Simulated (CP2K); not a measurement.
**ZnCdSe2 at PBE/DZVP: moving one setting at a time**

Which settings matter? One reference run, then one change at a time; some changes are unwise on purpose.

Computed with CP2K 2026.2 (PBE/DZVP, atoms fixed, no spin polarisation, unless a step's input says otherwise).

## (1) The structure to begin with

Symmetry: R3m, No. 160, trigonal system. Conventional cell: a = 4.159 Å, b = 4.159 Å, c = 20.590 Å, α = 90.00°, β = 90.00°, γ = 120.00°. Around Zn (site symmetry 3m) lie 4 Se at 2.44 to 2.51 Å. Cd (site symmetry 3m) has 4 Se at 2.61 to 2.64 Å as nearest neighbours. Se (site symmetry 3m) is surrounded by 3 Zn at 2.51 Å and 1 Cd at 2.64 Å. Se (site symmetry 3m) has 1 Zn at 2.44 Å and 3 Cd at 2.61 Å as nearest neighbours.

As a file:

```
Zn Cd Se
1.0
     7.27108    0.00000    0.00000
     6.08169    3.98517    0.00000
     6.08169    1.81510    3.54782
Zn Cd Se
1 1 2
Direct
  0.49959 0.49959 0.49959
  0.00183 0.00183 0.00183
  0.13025 0.13025 0.13025
  0.61833 0.61833 0.61833
```

The structure type (database structure) is imposed and need not be the compound's stable one.

## (2) The reference run

A small atomic basis brings errors of its own in gap and pressure, and the grid adds noise to the pressure.

Input file run.inp:

```
&GLOBAL
 PROJECT run
 RUN_TYPE ENERGY_FORCE
 PRINT_LEVEL LOW
&END GLOBAL
&FORCE_EVAL
 METHOD QS
 STRESS_TENSOR ANALYTICAL
 &DFT
  BASIS_SET_FILE_NAME BASIS_MOLOPT
  POTENTIAL_FILE_NAME GTH_POTENTIALS
  &QS
   EXTRAPOLATION USE_GUESS
  &END QS
  &MGRID
   CUTOFF 500
   REL_CUTOFF 50
  &END MGRID
  &XC
   &XC_FUNCTIONAL PBE
   &END XC_FUNCTIONAL
  &END XC
  &KPOINTS
   SCHEME MONKHORST-PACK 5 5 5
   SYMMETRY F
   FULL_GRID F
  &END KPOINTS
  &SCF
   ADDED_MOS 10
   EPS_SCF 1e-6
   MAX_SCF 80
   &DIAGONALIZATION
   &END DIAGONALIZATION
   &MIXING
    METHOD BROYDEN_MIXING
    ALPHA 0.3
   &END MIXING
   &SMEAR
    METHOD FERMI_DIRAC
    ELECTRONIC_TEMPERATURE [K] 232
   &END SMEAR
   &PRINT
    &ITERATION_INFO
    &END ITERATION_INFO
   &END PRINT
  &END SCF
  &PRINT
   &BAND_STRUCTURE
    FILE_NAME bands.bs
    ADDED_MOS 6
    &KPOINT_SET
     UNITS B_VECTOR
     SPECIAL_POINT 0.00000000 0.00000000 0.00000000
     NPOINTS 0
    &END KPOINT_SET
    &KPOINT_SET
     UNITS B_VECTOR
     SPECIAL_POINT -0.50000000 -0.50000000 -0.50000000
     NPOINTS 0
    &END KPOINT_SET
    &KPOINT_SET
     UNITS B_VECTOR
     SPECIAL_POINT -0.50000000 -0.18706659 -0.81293341
     NPOINTS 0
    &END KPOINT_SET
    &KPOINT_SET
     UNITS B_VECTOR
     SPECIAL_POINT -0.18706659 0.18706659 -0.50000000
     NPOINTS 0
    &END KPOINT_SET
    &KPOINT_SET
     UNITS B_VECTOR
     SPECIAL_POINT 0.00000000 0.00000000 -0.50000000
     NPOINTS 0
    &END KPOINT_SET
    &KPOINT_SET
     UNITS B_VECTOR
     SPECIAL_POINT 0.00000000 0.34353329 -0.34353329
     NPOINTS 0
    &END KPOINT_SET
    &KPOINT_SET
     UNITS B_VECTOR
     SPECIAL_POINT -0.34353329 0.00000000 -0.65646671
     NPOINTS 0
    &END KPOINT_SET
    &KPOINT_SET
     UNITS B_VECTOR
     SPECIAL_POINT -0.50000000 0.00000000 -0.50000000
     NPOINTS 0
    &END KPOINT_SET
   &END BAND_STRUCTURE
  &END PRINT
 &END DFT
 &SUBSYS
  &CELL
   A 7.27107602 0.00000000 0.00000000
   B 6.08169182 3.98516890 0.00000000
   C 6.08169182 1.81509702 3.54781538
  &END CELL
  &COORD
   SCALED
   Zn 0.49959386 0.49959386 0.49959386
   Cd 0.00182909 0.00182909 0.00182909
   Se 0.13024968 0.13024968 0.13024968
   Se 0.61832737 0.61832737 0.61832737
  &END COORD
  &KIND Zn
   BASIS_SET DZVP-MOLOPT-SR-GTH
   POTENTIAL GTH-PBE
  &END KIND
  &KIND Cd
   BASIS_SET DZVP-MOLOPT-SR-GTH
   POTENTIAL GTH-PBE
  &END KIND
  &KIND Se
   BASIS_SET DZVP-MOLOPT-SR-GTH
   POTENTIAL GTH-PBE
  &END KIND
 &END SUBSYS
 &PRINT
  &STRESS_TENSOR
  &END STRESS_TENSOR
  &FORCES
  &END FORCES
 &END PRINT
&END FORCE_EVAL
```

Command:

```bash
$ cp2k.psmp -i run.inp
```

Standard output, shortened:

```text
CP2K| version string:                                       CP2K version 2026.2
[...]
                             - Atoms:                                          4
[...]
                             - Spherical basis functions:                     76
[...]
 Number of electrons:                                                         36
[...]
     1 NoMix/Diag. 0.30E+00    2.4     1.61007597      -125.7024853702 -1.26E+02
[...]
    13 Broy./Diag. 0.30E+00    3.9     0.00000040      -125.5485236557  2.80E-06
  *** SCF run converged in    13 steps ***
[...]
  Overlap energy of the core charge distribution:               0.00000000679360
  Self energy of the core charge distribution:               -193.33298670449318
  Core Hamiltonian energy:                                     58.55787322458555
  Hartree energy:                                              29.04728002214534
  Exchange-correlation energy:                                -19.82069020476059
  Electronic entropic energy:                                  -0.00000000001770
  Fermi energy:                                                 0.12489222665364
  Total energy:                                              -125.54852365574700
  Total energy (extrapolated to T->0):                       -125.54852365573815
[...]
 ENERGY| Total FORCE_EVAL ( QS ) energy [hartree]           -125.548519160566798
 FORCES| Atomic forces [hartree/bohr]
 FORCES|   Atom     x               y               z               |f|
 FORCES|      1 -1.92935318E-03 -5.75826405E-04 -3.52208595E-04   2.04402315E-03
 FORCES|      2  8.32725396E-04  2.48519921E-04  1.52015057E-04   8.82214438E-04
 FORCES|      3  3.65988515E-04  1.09235210E-04  6.68112479E-05   3.87741753E-04
 FORCES|      4 -8.38595228E-05 -2.50180502E-05 -1.53067590E-05   8.88404146E-05
 FORCES| Sum    -8.14498789E-04 -2.43089325E-04 -1.48689049E-04
 FORCES| Total atomic force                                       8.62907371E-04
 STRESS| Analytical stress tensor [bar]
 STRESS|                        x                   y                   z
 STRESS|      x        2.65110654320E+04   3.53119432896E+02   2.16021636275E+02
 STRESS|      y        3.53119432896E+02   2.54331941648E+04   6.44850957142E+01
 STRESS|      z        2.16021636275E+02   6.44850957142E+01   2.53672383852E+04
 STRESS| 1/3 Trace                                             2.57704993273E+04
 STRESS| Determinant                                           1.70996910364E+13
[...]
```

Run time: 57 s. Hardware: 2 threads of Arm Neoverse N1, shared host; peak memory 0.77 GiB.

Gap 0.70 eV; pressure 2.6 GPa.

## (3) Change: ALPHA = 0.6

Changes to run.inp since step 2:

```diff
@@ -35,3 +35,3 @@
     METHOD BROYDEN_MIXING
-    ALPHA 0.3
+    ALPHA 0.6
    &END MIXING
```

Command:

```bash
$ cp2k.psmp -i run.inp
```

Standard output, shortened:

```text
CP2K| version string:                                       CP2K version 2026.2
[...]
                             - Atoms:                                          4
[...]
                             - Spherical basis functions:                     76
[...]
 Number of electrons:                                                         36
[...]
     1 NoMix/Diag. 0.60E+00    2.5     1.61007597      -125.7024853702 -1.26E+02
[...]
    10 Broy./Diag. 0.60E+00    3.9     0.00000096      -125.5485204789 -8.49E-06
  *** SCF run converged in    10 steps ***
[...]
  Overlap energy of the core charge distribution:               0.00000000679360
  Self energy of the core charge distribution:               -193.33298670449318
  Core Hamiltonian energy:                                     58.55787685684152
  Hartree energy:                                              29.04727963841872
  Exchange-correlation energy:                                -19.82069027648658
  Electronic entropic energy:                                  -0.00000000001770
  Fermi energy:                                                 0.12489222078927
  Total energy:                                              -125.54852047894366
  Total energy (extrapolated to T->0):                       -125.54852047893480
[...]
 ENERGY| Total FORCE_EVAL ( QS ) energy [hartree]           -125.548519160566698
 FORCES| Atomic forces [hartree/bohr]
 FORCES|   Atom     x               y               z               |f|
 FORCES|      1 -1.92936439E-03 -5.75829750E-04 -3.52210641E-04   2.04403502E-03
 FORCES|      2  8.32741966E-04  2.48524866E-04  1.52018082E-04   8.82231992E-04
 FORCES|      3  3.66022173E-04  1.09245255E-04  6.68173923E-05   3.87777412E-04
 FORCES|      4 -8.38981082E-05 -2.50295662E-05 -1.53138029E-05   8.88812933E-05
 FORCES| Sum    -8.14498355E-04 -2.43089195E-04 -1.48688970E-04
 FORCES| Total atomic force                                       8.62906911E-04
[...]
```

Wall time 46 s (2 threads of Arm Neoverse N1, shared host); peak memory 0.77 GiB.

Against the reference run the gap moves by 0.00 eV and the energy by 0.0 meV/atom.

## (4) Change: ALPHA = 0.05

Changes to run.inp since step 3:

```diff
@@ -35,3 +35,3 @@
     METHOD BROYDEN_MIXING
-    ALPHA 0.6
+    ALPHA 0.05
    &END MIXING
```

Command:

```bash
$ cp2k.psmp -i run.inp
```

Standard output, shortened:

```text
CP2K| version string:                                       CP2K version 2026.2
[...]
                             - Atoms:                                          4
[...]
                             - Spherical basis functions:                     76
[...]
 Number of electrons:                                                         36
[...]
     1 NoMix/Diag. 0.50E-01    2.6     1.61007597      -125.7024853702 -1.26E+02
[...]
    29 Broy./Diag. 0.50E-01    4.0     0.00000027      -125.5485203663  6.52E-06
  *** SCF run converged in    29 steps ***
[...]
  Overlap energy of the core charge distribution:               0.00000000679360
  Self energy of the core charge distribution:               -193.33298670449318
  Core Hamiltonian energy:                                     58.55787759608278
  Hartree energy:                                              29.04727712826152
  Exchange-correlation energy:                                -19.82068839293145
  Electronic entropic energy:                                  -0.00000000001770
  Fermi energy:                                                 0.12489208048304
  Total energy:                                              -125.54852036630444
  Total energy (extrapolated to T->0):                       -125.54852036629559
[...]
 ENERGY| Total FORCE_EVAL ( QS ) energy [hartree]           -125.548519160561881
 FORCES| Atomic forces [hartree/bohr]
 FORCES|   Atom     x               y               z               |f|
 FORCES|      1 -1.92950757E-03 -5.75872484E-04 -3.52236780E-04   2.04418672E-03
 FORCES|      2  8.32807977E-04  2.48544567E-04  1.52030132E-04   8.82301926E-04
 FORCES|      3  3.65891876E-04  1.09206367E-04  6.67936055E-05   3.87639370E-04
 FORCES|      4 -8.36887081E-05 -2.49670701E-05 -1.52755763E-05   8.86594479E-05
 FORCES| Sum    -8.14496428E-04 -2.43088620E-04 -1.48688618E-04
 FORCES| Total atomic force                                       8.62904870E-04
[...]
```

Wall time 2 min (2 threads of Arm Neoverse N1, shared host); peak memory 0.77 GiB.

Against the reference run the gap moves by 0.00 eV and the energy by 0.0 meV/atom.

## (5) Change: CUTOFF = 120

Changes to run.inp since step 4:

```diff
@@ -15,3 +15,3 @@
   &MGRID
-   CUTOFF 500
+   CUTOFF 120
    REL_CUTOFF 50
@@ -35,3 +35,3 @@
     METHOD BROYDEN_MIXING
-    ALPHA 0.05
+    ALPHA 0.3
    &END MIXING
```

Command:

```bash
$ cp2k.psmp -i run.inp
```

Standard output, shortened:

```text
CP2K| version string:                                       CP2K version 2026.2
[...]
                             - Atoms:                                          4
[...]
                             - Spherical basis functions:                     76
[...]
 Number of electrons:                                                         36
[...]
     1 NoMix/Diag. 0.30E+00    1.7     1.60393836      -125.7669935562 -1.26E+02
[...]
    13 Broy./Diag. 0.30E+00    2.5     0.00000056      -125.6170486428 -1.18E-06
  *** SCF run converged in    13 steps ***
[...]
  Overlap energy of the core charge distribution:               0.00000000679360
  Self energy of the core charge distribution:               -193.33298670449318
  Core Hamiltonian energy:                                     58.52863363303883
  Hartree energy:                                              29.06576951951885
  Exchange-correlation energy:                                -19.87846509757537
  Electronic entropic energy:                                  -0.00000000009400
  Fermi energy:                                                 0.12212230565372
  Total energy:                                              -125.61704864281130
  Total energy (extrapolated to T->0):                       -125.61704864276430
[...]
 ENERGY| Total FORCE_EVAL ( QS ) energy [hartree]           -125.617042968104613
 FORCES| Atomic forces [hartree/bohr]
 FORCES|   Atom     x               y               z               |f|
 FORCES|      1 -1.37384137E-02 -4.10027189E-03 -2.50798485E-03   1.45549383E-02
 FORCES|      2 -9.84957693E-03 -2.93964129E-03 -1.79806946E-03   1.04349753E-02
 FORCES|      3 -7.47119032E-04 -2.22974189E-04 -1.36389539E-04   7.91521600E-04
 FORCES|      4 -2.71817132E-03 -8.11235280E-04 -4.96208617E-04   2.87971891E-03
 FORCES| Sum    -2.70532810E-02 -8.07412265E-03 -4.93865246E-03
 FORCES| Total atomic force                                       2.86611542E-02
[...]
```

Run time: 38 s. Hardware: 2 threads of Arm Neoverse N1, shared host; peak memory 0.29 GiB.

Against the reference run the gap moves by -0.07 eV and the energy by -466.2 meV/atom.

## (6) Change: REL_CUTOFF = 80

Changes to run.inp since step 5:

```diff
@@ -15,4 +15,4 @@
   &MGRID
-   CUTOFF 120
-   REL_CUTOFF 50
+   CUTOFF 500
+   REL_CUTOFF 80
   &END MGRID
```

Command:

```bash
$ cp2k.psmp -i run.inp
```

Standard output, shortened:

```text
CP2K| version string:                                       CP2K version 2026.2
[...]
                             - Atoms:                                          4
[...]
                             - Spherical basis functions:                     76
[...]
 Number of electrons:                                                         36
[...]
     1 NoMix/Diag. 0.30E+00    3.0     1.61007596      -125.7024854437 -1.26E+02
[...]
    13 Broy./Diag. 0.30E+00    5.0     0.00000040      -125.5485237252  2.80E-06
  *** SCF run converged in    13 steps ***
[...]
  Overlap energy of the core charge distribution:               0.00000000679360
  Self energy of the core charge distribution:               -193.33298670449318
  Core Hamiltonian energy:                                     58.55787321646788
  Hartree energy:                                              29.04728000113755
  Exchange-correlation energy:                                -19.82069024506602
  Electronic entropic energy:                                  -0.00000000001770
  Fermi energy:                                                 0.12489222424300
  Total energy:                                              -125.54852372517790
  Total energy (extrapolated to T->0):                       -125.54852372516905
[...]
 ENERGY| Total FORCE_EVAL ( QS ) energy [hartree]           -125.548519229944972
 FORCES| Atomic forces [hartree/bohr]
 FORCES|   Atom     x               y               z               |f|
 FORCES|      1 -1.92933700E-03 -5.75821577E-04 -3.52205642E-04   2.04400601E-03
 FORCES|      2  8.32773480E-04  2.48534271E-04  1.52023834E-04   8.82265379E-04
 FORCES|      3  3.65981142E-04  1.09233009E-04  6.68099020E-05   3.87733942E-04
 FORCES|      4 -8.38525474E-05 -2.50159685E-05 -1.53054857E-05   8.88330247E-05
 FORCES| Sum    -8.14434927E-04 -2.43070265E-04 -1.48677391E-04
 FORCES| Total atomic force                                       8.62839714E-04
[...]
```

Wall time 73 s (2 threads of Arm Neoverse N1, shared host); peak memory 0.76 GiB.

Against the reference run the gap moves by 0.00 eV and the energy by 0.0 meV/atom.

## (7) Change: ELECTRONIC_TEMPERATURE = 3000

Changes to run.inp since step 6:

```diff
@@ -16,3 +16,3 @@
    CUTOFF 500
-   REL_CUTOFF 80
+   REL_CUTOFF 50
   &END MGRID
@@ -39,3 +39,3 @@
     METHOD FERMI_DIRAC
-    ELECTRONIC_TEMPERATURE [K] 232
+    ELECTRONIC_TEMPERATURE [K] 3000
    &END SMEAR
```

Command:

```bash
$ cp2k.psmp -i run.inp
```

Standard output, shortened:

```text
CP2K| version string:                                       CP2K version 2026.2
[...]
                             - Atoms:                                          4
[...]
                             - Spherical basis functions:                     76
[...]
 Number of electrons:                                                         36
[...]
     1 NoMix/Diag. 0.30E+00    2.5     1.60640744      -125.7024853702 -1.26E+02
[...]
    13 Broy./Diag. 0.30E+00    4.0     0.00000038      -125.5488288834  2.39E-06
  *** SCF run converged in    13 steps ***
[...]
  Overlap energy of the core charge distribution:               0.00000000679360
  Self energy of the core charge distribution:               -193.33298670449318
  Core Hamiltonian energy:                                     58.55694832042339
  Hartree energy:                                              29.04782598632323
  Exchange-correlation energy:                                -19.81961501709755
  Electronic entropic energy:                                  -0.00100147584243
  Fermi energy:                                                 0.14100347731171
  Total energy:                                              -125.54882888342155
  Total energy (extrapolated to T->0):                       -125.54832814550034
[...]
 ENERGY| Total FORCE_EVAL ( QS ) energy [hartree]           -125.548824387713097
 FORCES| Atomic forces [hartree/bohr]
 FORCES|   Atom     x               y               z               |f|
 FORCES|      1 -2.19600004E-03 -6.55407628E-04 -4.00885847E-04   2.32651774E-03
 FORCES|      2  1.08180252E-03  3.22858778E-04  1.97483919E-04   1.14609528E-03
 FORCES|      3  4.42960394E-04  1.32205156E-04  8.08639285E-05   4.69287853E-04
 FORCES|      4 -1.37332850E-04 -4.09761586E-05 -2.50687262E-05   1.45491574E-04
 FORCES| Sum    -8.08569973E-04 -2.41319853E-04 -1.47606726E-04
 FORCES| Total atomic force                                       8.56626183E-04
[...]
```

Wall time 59 s (2 threads of Arm Neoverse N1, shared host); peak memory 0.77 GiB.

Against the reference run the gap moves by +0.01 eV and the energy by -2.1 meV/atom.

## (8) Change: CUTOFF = 60

Changes to run.inp since step 7:

```diff
@@ -15,3 +15,3 @@
   &MGRID
-   CUTOFF 500
+   CUTOFF 60
    REL_CUTOFF 50
@@ -39,3 +39,3 @@
     METHOD FERMI_DIRAC
-    ELECTRONIC_TEMPERATURE [K] 3000
+    ELECTRONIC_TEMPERATURE [K] 232
    &END SMEAR
```

Command:

```bash
$ cp2k.psmp -i run.inp
```

Standard output, shortened:

```text
CP2K| version string:                                       CP2K version 2026.2
[...]
                             - Atoms:                                          4
[...]
                             - Spherical basis functions:                     76
[...]
 Number of electrons:                                                         36
[...]
     1 NoMix/Diag. 0.30E+00    1.7     1.60147310      -126.0890923191 -1.26E+02
[...]
    16 Broy./Diag. 0.30E+00    2.7     0.00000021      -125.9421536657 -2.58E-06
  *** SCF run converged in    16 steps ***
[...]
  Overlap energy of the core charge distribution:               0.00000000679360
  Self energy of the core charge distribution:               -193.33298670449318
  Core Hamiltonian energy:                                     58.55110579787885
  Hartree energy:                                              28.99487864662551
  Exchange-correlation energy:                                -20.15515141216001
  Electronic entropic energy:                                  -0.00000000031846
  Fermi energy:                                                 0.11944147275326
  Total energy:                                              -125.94215366567371
  Total energy (extrapolated to T->0):                       -125.94215366551448
[...]
 ENERGY| Total FORCE_EVAL ( QS ) energy [hartree]           -125.942154849433848
 FORCES| Atomic forces [hartree/bohr]
 FORCES|   Atom     x               y               z               |f|
 FORCES|      1  6.86136722E-01  2.04779318E-01  1.25256186E-01   7.26916283E-01
 FORCES|      2 -9.45484627E-02 -2.82182487E-02 -1.72600906E-02   1.00167820E-01
 FORCES|      3  1.32147365E-03  3.94399530E-04  2.41239024E-04   1.40001424E-03
 FORCES|      4 -4.28049511E-02 -1.27752375E-02 -7.81416209E-03   4.53489985E-02
 FORCES| Sum     5.50104782E-01  1.64180232E-01  1.00423172E-01
 FORCES| Total atomic force                                       5.82799479E-01
[...]
```

Run time: 47 s. Hardware: 2 threads of Arm Neoverse N1, shared host; peak memory 0.25 GiB.

Against the reference run the gap moves by -0.12 eV and the energy by -2677.8 meV/atom. The forces reach 35.3 eV/Å, against 0.10 before, so the run is unsound even where the gap looks unmoved.

## (9) Results

| change | ends | gap (eV) | energy (meV/atom) | pressure (GPa) | time |
| --- | --- | --- | --- | --- | --- |
| none | converged | 0.70 | 0 | 2.6 | 57 s |
| ALPHA = 0.6 | converged | 0.00 | 0.0 | 0.0 | 46 s |
| ALPHA = 0.05 | converged | 0.00 | 0.0 | 0.0 | 2 min |
| CUTOFF = 120 | converged | -0.07 | -466.2 | +6.7 | 38 s |
| REL_CUTOFF = 80 | converged | 0.00 | 0.0 | 0.0 | 73 s |
| ELECTRONIC_TEMPERATURE = 3000 | converged | +0.01 | -2.1 | +0.1 | 59 s |
| CUTOFF = 60 | converged | -0.12 | -2677.8 | +13.5 | 47 s |

The first row holds values, the others changes from it. Keys are the program's: temperature in eV (tblite) or K (CP2K), cutoffs in Ry, CUTOFP in Å. Among the numerical settings, CUTOFF = 60 moves the energy most (-2677.8 meV/atom). The changed runs test settings; they are no properties of the crystal.
